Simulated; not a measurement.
Level of theory: DFT PBE, scalar-relativistic, plane waves, PAW. Settings: cutoff 420 eV, Γ-centred meshes spaced at most about 0.3 Å⁻¹, and about 0.25 Å⁻¹ or finer for metals (2π included), Gaussian smearing. No spin polarisation.

Temperature and zero-point effects are left out.

Two forms of Si2W were relaxed alike.

A.

```yaml
crystal:
  lattice:
    - [6.43899, 0.00000, 0.00000]
    - [0.00000, 6.65721, 0.00000]
    - [0.00000, 0.00000, 2.72775]
  atoms:
    - { symbol: Si, position: [0.22994, 0.77092, 0.50000] }
    - { symbol: Si, position: [0.72994, 0.72908, 0.00000] }
    - { symbol: Si, position: [0.77006, 0.22908, 0.50000] }
    - { symbol: Si, position: [0.27006, 0.27092, 0.00000] }
    - { symbol: W, position: [0.50000, 0.50000, 0.50000] }
    - { symbol: W, position: [0.00000, 0.00000, 0.00000] }
```

B.

```yaml
crystal:
  lattice:
    - [7.01558, 0.00000, 0.00000]
    - [-3.50779, 6.07567, 0.00000]
    - [0.00000, 0.00000, 3.13737]
  atoms:
    - { symbol: Si, position: [0.27693, 0.00000, 0.00000] }
    - { symbol: Si, position: [0.72307, 0.72307, 0.00000] }
    - { symbol: Si, position: [0.00000, 0.27693, 0.00000] }
    - { symbol: Si, position: [0.62919, 0.00000, 0.50000] }
    - { symbol: Si, position: [0.37081, 0.37081, 0.50000] }
    - { symbol: Si, position: [0.00000, 0.62919, 0.50000] }
    - { symbol: W, position: [0.33333, 0.66667, 0.00000] }
    - { symbol: W, position: [0.66667, 0.33333, 0.00000] }
    - { symbol: W, position: [0.00000, 0.00000, 0.50000] }
```

Task: Which would you expect to be lower, and how large is the difference?

Result: B is lower, by 300 meV/atom. A has space group Pnnm (No. 58), 19.5 Å³/atom and no gap on its mesh; B has the Fe2P type, space group P-62m (No. 189), 14.9 Å³/atom and no gap. Counting Si atoms around W (those within 1.25 times the shortest such distance or 1.15 times the sum of covalent radii), A has W 6 and B has W 9. The denser one is the lower, and pressure would at first widen the difference. Even the lower one lies +0.12 eV/atom against the reference forms of the elements (uncorrected), so neither is stable at this level. In A, around Si lie 3 W at 2.51–2.53 Å and 2 Si at 2.73 Å; W has 6 Si at 2.51–2.53 Å and 2 W at 2.73 Å. In B, around Si on its first site lie 4 W at 2.50–2.56 Å and 6 Si at 2.82–2.93 Å; Si on its second site has 5 W at 2.60–2.72 Å, 6 Si at 2.82–2.93 Å and 2 Si at 3.14 Å; around W on a site of symmetry -6 lie 3 Si at 2.56 Å, 6 Si at 2.72 Å and 2 W at 3.14 Å; 1 more site not described. Both come from invented guesses. The lowest form computed isn't among them: it has space group I4/mmm (No. 139), 13.7 Å³/atom, is reached from a cell as deposited in COD and lies 0.46 eV/atom below the best shown.

These runs have no spin–orbit coupling, which can matter for W. Cells relaxed within their symmetry can be saddle points. Some types were kept out of the candidates beforehand, so the set may lack a known form.

The preference for B fits a compound whose elements differ little in electronegativity. A is an open, rutile-like framework, an arrangement better suited to strongly polar bonding with oxide or fluoride ions. Si and W instead bond covalently and metallically, which generally favours dense packing and many heteroatomic contacts. B provides more Si around W, though several of these contacts are longer than those in A, so its advantage probably comes from the number of bonds rather than the strength of each. The W–W distance of 2.73 Å in A is close to that in elemental tungsten and suggests metal–metal bonding along the chains, but this evidently doesn't make up for the open framework. The Si–Si contacts in both forms are too long for normal single bonds.

The much lower I4/mmm form agrees with the known MoSi2-type structure of tungsten disilicide. It also lies below the elements, so the positive energy of B reflects an unfavourable arrangement, not an inability of W and Si to form a compound at this composition.
